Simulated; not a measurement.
# Time against size: r2SCAN, supercells of SiO2, on 1 × GB200

All times were clocked for whole runs of the program, start-up included, one run at a time with no other job on the machine: a node with four NVIDIA GB200 cards and 144 Grace (Neoverse V2) cores. Times and memory are rounded to two significant figures, and ratios are formed from the unrounded values. A row is a single run, so small differences between rows aren't established. System services beside the runs took up to 5 cores (rounded up). Precision is the program's default, which can work at lower precision in parts of a run. Card memory is the largest of readings taken every 0.4 s, so short peaks can be missed, and it isn't given for runs under about 3 s. It shows what a run took, which needn't be the least that it can run in: the program holds more work at once where threads and free memory allow.

The smallest member is SiO2 (I-42d), atoms displaced at random by about 0.04 Å along each cell vector. Its input:

```yaml
crystal:
  lattice:
    - [-2.477290, 2.477290, 3.655671]
    - [2.477290, -2.477290, 3.655671]
    - [2.477290, 2.477290, -3.655671]
  atoms:
    - { symbol: Si, position: [0.018471, -0.005236, 0.003119] }
    - { symbol: Si, position: [0.751157, 0.256598, 0.488924] }
    - { symbol: O, position: [0.371723, 0.215850, 0.338297] }
    - { symbol: O, position: [0.965120, 0.620952, 0.844520] }
    - { symbol: O, position: [0.771051, 0.128334, 0.148889] }
    - { symbol: O, position: [0.849738, 0.037620, 0.650118] }
kpoints:
  mp_grid: { grid: [1, 1, 1] }
hamiltonian:
  xc: r2scan
  pseudopotentials: { paw: { folder: soft_1 } }
scf:
  occupations: { method: fixed }
output: { forces: true }
```

The program chose a cutoff of 500 eV. The folder soft_1 holds one of the program's own sets of PAW files, generated with PBE and used with every functional where the input names it. For this functional the program regenerates the frozen cores at set-up.

Command, without the flags for output files and display:

```bash
dft run input.yaml --backend cuda --devices 1
```

```csv
atoms,electrons,k mesh,k points,plane waves,dense FFT grid,bands at the start,SCF iterations,threads,wall time,SCF clock,outside it,host memory (GiB),fullest card (GiB),remarks
6,32,1×1×1,1,2269,40×40×40,22,8,22,1.1 s,0.14 s,0.95 s,1.3,,bands 22→20
12,64,1×1×1,1,4561,40×40×75,44,9,44,1.2 s,0.18 s,0.97 s,1.5,,bands 44→37
24,128,1×1×1,1,9117,75×40×75,88,9,72,1.3 s,0.26 s,1.0 s,1.6,,bands 88→78
72,384,1×1×1,1,27395,75×75×120,264,9,72,1.7 s,0.52 s,1.1 s,2.1,,bands 264→248
108,576,1×1×1,1,41015,120×75×120,396,9,72,2.2 s,0.81 s,1.4 s,2.4,,bands 396→376
216,1152,1×1×1,1,82033,120×120×150,792,10,72,3.2 s,1.7 s,1.5 s,3.0,12,bands 792→760
384,2048,1×1×1,1,145601,150×150×150,1408,10,72,5.6 s,3.9 s,1.7 s,3.9,23,bands 1408→1358
480,2560,1×1×1,1,182237,150×150×192,1760,11,72,8.3 s,6.2 s,2.1 s,4.2,33,bands 1760→1699
```

The SCF clock is the program's own. It runs from the start of the first SCF loop to the final result and holds forces, stress, later SCFs and response steps. Outside it lie start-up, exit and the set-up ahead of the first loop, which depends on the cell and the method.

Runs at Γ alone can use real arithmetic, which is cheaper than at other k points.

«bands a→b»: once the levels showed a gap the program dropped high empty bands and went on with b of the a at the start.

One k point is too coarse a mesh for the properties of small cells; the series shows cost alone.

The threads change along the series too.

Of the smallest member's 1.1 s, 0.95 s lies outside the SCF clock, so the wall time grows less with size than the clocked work: from 6 to 480 atoms the wall time changes by a factor of 7.6, and the time on the SCF clock by 46. The smallest member has under 2 s on the SCF clock, so these factors are rough.

Task: How long does the member with 750 atoms take (1×1×1 mesh, 1 k point, 284623 plane waves, 2750 bands)?

Result: 19 s, in 11 SCF iterations, with 6.2 GiB of host memory and 72 GiB on the fullest card. Of the wall time 15 s is on the SCF clock and 4.1 s outside. Remarks: bands 2750→2659.
